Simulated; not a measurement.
BAs (P6_3mc) from a database structure, relaxed with r2SCAN: space group P6_3mc (No. 186), hexagonal; a = 3.365 Å, c = 5.575 Å in the conventional setting, 13.67 Å³ an atom. B has 4 As at 2.07–2.09 Å; As has 4 B at 2.07–2.09 Å. One-shot G0W0@r2SCAN in a plane-wave code on a 6×6×2 mesh (contour deformation, no spin-orbit coupling), from an r2SCAN gap of 1.326 eV over the mesh points (the G0W0 gap is indirect on the mesh); the number N of bands summed and the screening cutoff rise together. (Simulation; spin polarisation is off.)

| N | cutoff (eV) | 1000/N | G0W0 gap (eV) |
| --- | --- | --- | --- |
| 106 | 80 | 9.434 | 1.709 |
| 223 | 140 | 4.484 | 1.848 |

**Question.** Lay a straight line in 1000/N through these rows.

**Answer.** The slope is -0.0281 eV per unit of 1000/N and the intercept 1.974 eV.

**Question.** Predict the gap at N = 395 (210 eV).

**Answer.** 1.974 + (-0.0281) × 2.532 = 1.903 eV; the run gives 1.903 eV, 0.000 eV from the line.

**Question.** With that run's result added, what limit do the last two rows suggest?

**Answer.** Their slope is (1.903 − 1.848)/(2.532 − 4.484) = -0.0282, which meets 1/N = 0 at 1.97 eV, against 1.974 eV from the first line. The two lines nearly agree; the k mesh isn't extrapolated.

The runs are scalar-relativistic, without spin-orbit coupling.

Timing: 3 timed runs behind this (inputs of 4 atoms) needed 36 s to 9 min of wall time each, on 2 threads of Arm Neoverse V1. Launch command: `dft run input.yaml --threads 2 --pin off --max-ram 3686MiB --backend cpu --events-out ev --progress --plain --runs-dir out`. The hosts were shared with other jobs. The program was a development build.
